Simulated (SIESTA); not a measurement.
Crystal: SrFeO3.

```
CELL_PARAMETERS angstrom
3.82881 0.00000 0.00000
0.00000 3.82881 0.00000
0.00000 0.00000 3.82881
ATOMIC_POSITIONS crystal
Sr 0.00000 0.00000 0.00000
Fe 0.50000 0.50000 0.50000
O 0.50000 0.50000 0.00000
O 0.50000 0.00000 0.50000
O 0.00000 0.50000 0.50000
```

The cell is a database's computed one.

| Item | Value |
| --- | --- |
| Program | SIESTA 5.4.2 |
| Task | single point |
| Functional | PBEsol |
| Potentials or basis | PseudoDojo 0.4 standard (PBEsol files) |
| Basis | DZP (energy shift 0.003 Ry; two zetas on semicore shells; d shell added on Sr) |
| Grid cutoff | 800 Ry |
| Energy shift | 0.003 Ry |
| k mesh | 7 × 7 × 7 |
| Occupations | fermi-dirac, width 0.05 eV |
| Spin | collinear spin, ferromagnetic start |
| Starting moments | [0.0, 3.0, 0.0, 0.0, 0.0] μB |

On this cell: pressure -3.0 GPa; largest force zero by symmetry; net moment 3.60 μB per cell; site moments Sr -0.01; Fe +2.98; O +0.21 μB; band gap on the k mesh none (metal or under the smearing width).

The same run follows on a disturbed copy (atoms moved at random, drawn with an rms of 0.05 Å):

```
CELL_PARAMETERS angstrom
3.82881 0.00000 0.00000
0.00000 3.82881 0.00000
0.00000 0.00000 3.82881
ATOMIC_POSITIONS crystal
Sr 0.01622 0.99357 0.99312
Fe 0.50337 0.49486 0.50026
O 0.50995 0.50521 0.98487
O 0.51667 0.00017 0.49086
O 0.02066 0.50589 0.50526
```

Problem. What changes?

Solution. The energy (extrapolated to zero smearing) moves by +8.7 meV/atom; pressure -2.4 GPa; largest force 0.680 eV/Å; net moment 3.54 μB per cell; site moments Sr -0.01; Fe +2.93; O +0.21, +0.20 μB; band gap on the k mesh none (metal or under the smearing width).

Forces in eV/Å, atoms in the order of the input:
```
Sr  -0.122  0.115  0.070
Fe   0.413  0.135 -0.288
O    0.151 -0.150  0.646
O    0.037  0.071 -0.091
O   -0.483 -0.167 -0.338
```

Stress tensor (GPa, compression positive):
```
-2.12  0.00  0.13
 0.00 -2.81  0.05
 0.13  0.05 -2.25
```

Caveats: short orbitals over semicore shells can move pressures by several GPa; the basis of atomic orbitals isn't converged, which shifts pressures, moduli and gaps; a cell with one magnetic atom can't hold antiferromagnetic order, which such compounds often take; semilocal functionals often make such compounds metallic where correlation or magnetic order opens a gap, which also shifts bond lengths.

Run times: of two timed runs behind this (PBEsol single point; inputs of 5 atoms), the shorter took 6.1 min of wall time and the longer 6.3 min, on one thread of Intel Xeon Platinum 8375C (Ice Lake). Launch command: `siesta SrFeO3.fdf > SrFeO3.out 2>&1`. The hosts were shared with other jobs, which can slow a run.
